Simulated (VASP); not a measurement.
The system is InP.

```xyz
2
Lattice="0.0000 2.7688 2.7688 2.7688 0.0000 2.7688 2.7688 2.7688 0.0000" Properties=species:S:1:pos:R:3 pbc="T T T"
In   -0.0607   -0.0675    0.0976
P     2.6313    2.7588    2.6942
```

The cell comes from a database or a generator and needn't be the stable form of this composition.

The cell isn't the ideal one: atoms moved at random, drawn with an rms of 0.15 Å.

* Program: VASP 6.6.1
* Task: relaxation of the atoms
* Functional: r2SCAN
* Potentials or basis: VASP PAW PBE potentials, release 64 (In_d, P)
* Cutoff: 520 eV
* k mesh: 8 × 8 × 8
* Occupations: gaussian, width 0.05 eV
* Spin: no spin polarisation

At the start: pressure -0.9 GPa; volume 21.23 Å³/atom.

Where does the relaxation end?

Over 9 steps the energy falls by 16.0 meV/atom; space group Fm-3m (No. 225, to 0.05 Å).

Step by step:
| step | energy change (eV) | largest force (eV/Å) | pressure (GPa) |
| --- | --- | --- | --- |
| 1 | 0.0000 | 0.3643 | -0.95 |
| 2 | -0.0111 | 0.2733 | -1.27 |
| 3 | -0.0290 | 0.0947 | -1.93 |
| 4 | -0.0312 | 0.0491 | -2.01 |
| 5 | -0.0312 | 0.0471 | -2.02 |
| 6 | -0.0316 | 0.0325 | -2.03 |
| 7 | -0.0319 | 0.0166 | -2.04 |
| 8 | -0.0319 | 0.0152 | -2.05 |
| 9 | -0.0320 | 0.0057 | -2.05 |

Final structure:
```
In P
1.0
     0.00000    2.76883    2.76883
     2.76883    0.00000    2.76883
     2.76883    2.76883    0.00000
In P
1 1
Direct
  0.01269 0.99086 0.97332
  0.51326 0.49149 0.47273
```

Caveat: the PAW data sets were made with another functional, which shifts forces and pressure a little.

The r2SCAN relaxation behind this (2 atoms in its input) took 51 min on one MPI rank of Intel Xeon Platinum 8259CL (Skylake/Cascade Lake). The command was `mpirun -np 1 vasp_std > vasp.out`. The host was shared with other jobs.
